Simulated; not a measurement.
## Hf$_{2}$N$_{2}$O (Cc), random displacements

These are results of an electronic-structure code, DFT PBEsol, scalar-relativistic, plane waves, PAW, not measurements. Cutoff 420 eV, Γ-centred 6×6×6 k-points, Gaussian smearing of 0.05 eV. Spin–orbit coupling is left out, which matters for the heavy elements here. No spin polarisation. Energies are free energies at this smearing, counted from the undisturbed cell; pressure is positive in compression.

Zero of the scan (relaxed at this level; it needn't be the usual structure):

```
Hf N O
1.0
     4.65695   -2.74761    0.00292
     4.65695    2.74761    0.00292
    -3.19543    0.00000    4.84732
Hf N O
4 4 2
Direct
  0.67035 0.13432 0.42702
  0.84969 0.37114 0.07080
  0.13432 0.67035 0.92702
  0.37114 0.84969 0.57080
  0.04058 0.94903 0.73537
  0.94903 0.04058 0.23537
  0.54531 0.74574 0.25305
  0.74574 0.54531 0.75305
  0.25167 0.44218 0.26375
  0.44218 0.25167 0.76375
```

The atoms are displaced (Å, in the unstrained cell):

```tsv
atom	ux	uy	uz
Hf1	0.109	0.049	-0.024
Hf2	-0.119	0.159	0.144
Hf3	-0.176	-0.165	-0.069
Hf4	-0.141	0.162	-0.145
N5	-0.210	-0.122	-0.222
N6	0.007	-0.043	0.016
N7	0.137	-0.095	0.086
N8	0.147	0.077	0.027
O9	-0.037	0.091	0.130
O10	0.282	-0.113	0.058
```

Strain (Voigt, engineering shear): (-0.0411, 0.0408, 0.0377, -0.0285, 0.0085, 0.0081).

Task: What are the energy change, the stress and the forces?

Result: ΔE = 325.5 meV/atom; stress (xx, yy, zz, yz, xz, xy; compression positive) (10.16, -3.61, -3.92, 7.13, -0.61, -9.12) GPa; gap on the mesh 1.62 eV.
| atom | Fx (eV/Å) | Fy | Fz |
| --- | --- | --- | --- |
| Hf1 | -2.04 | 0.79 | 2.31 |
| Hf2 | 1.52 | -3.29 | -2.04 |
| Hf3 | 2.79 | 2.00 | -0.23 |
| Hf4 | 1.89 | -1.61 | 1.52 |
| N5 | 0.66 | 0.37 | 1.61 |
| N6 | 0.94 | -0.72 | 0.00 |
| N7 | -1.36 | 3.15 | 0.37 |
| N8 | -1.62 | -0.33 | -0.97 |
| O9 | 0.02 | -1.42 | -1.85 |
| O10 | -2.80 | 1.06 | -0.72 |

Cost: 1 run of about 0.98 core-minutes, on Intel Xeon 6975P-C (Granite Rapids) (shared hosts).